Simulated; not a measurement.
**Au: the effect of target pressure**

Au:

```xyz
2
Lattice="2.8155 0.0000 0.0000 -0.0130 2.8202 0.0000 -1.1379 -1.1854 4.9240" Properties=species:S:1:pos:R:3 pbc="T T T"
Au    1.5740    1.5533    1.3495
Au    0.0907    0.0815    3.5746
```

This isn't the form of Au at room conditions, which is fcc.

Alike in all runs:

* Program: an electronic-structure code
* Task: relaxation of cell and atoms
* Functional: PBEsol
* Potentials or basis: built-in PAW
* Cutoff: 420 eV (not typed: the program's choice for these potentials)
* k mesh: 10 × 10 × 6
* Occupations: fermi-dirac, width 0.05 eV
* Spin: no spin polarisation

Each run relaxes the cell or the atoms first.

Question: One run gave: relaxed volume 15.58 Å³/atom. Which target pressure did it use?
A. 20 GPa
B. 10 GPa
C. 5 GPa
D. 0 GPa
E. 2 GPa

Answer: A.

```tsv
target pressure	relaxed volume (Å³/atom)
0 GPa	17.04
2 GPa	16.85
5 GPa	16.59
10 GPa	16.21
20 GPa	15.58
30 GPa	15.08
```

Caveats: the plane-wave basis is chosen anew once the cell has moved, so the energies of steps on either side of that aren't comparable; the PAW data sets come from PBE, with cores solved anew for the run's functional, which leaves a small shift of forces and pressure; the volume moved by over 15 % (some runs).

Cost: 6 timed runs behind this (PBEsol cell relaxation; inputs of 2 atoms) took 2.1 to 2.8 min of wall time each (median 2.3 min), on 2 threads of Arm Neoverse V1. Launch command: `dft run input.yaml --threads 2 --pin off --max-ram 5632MiB --backend cpu --events-out ev --progress --plain --runs-dir out`. The hosts were shared, so the times are rough. The program was a development build.
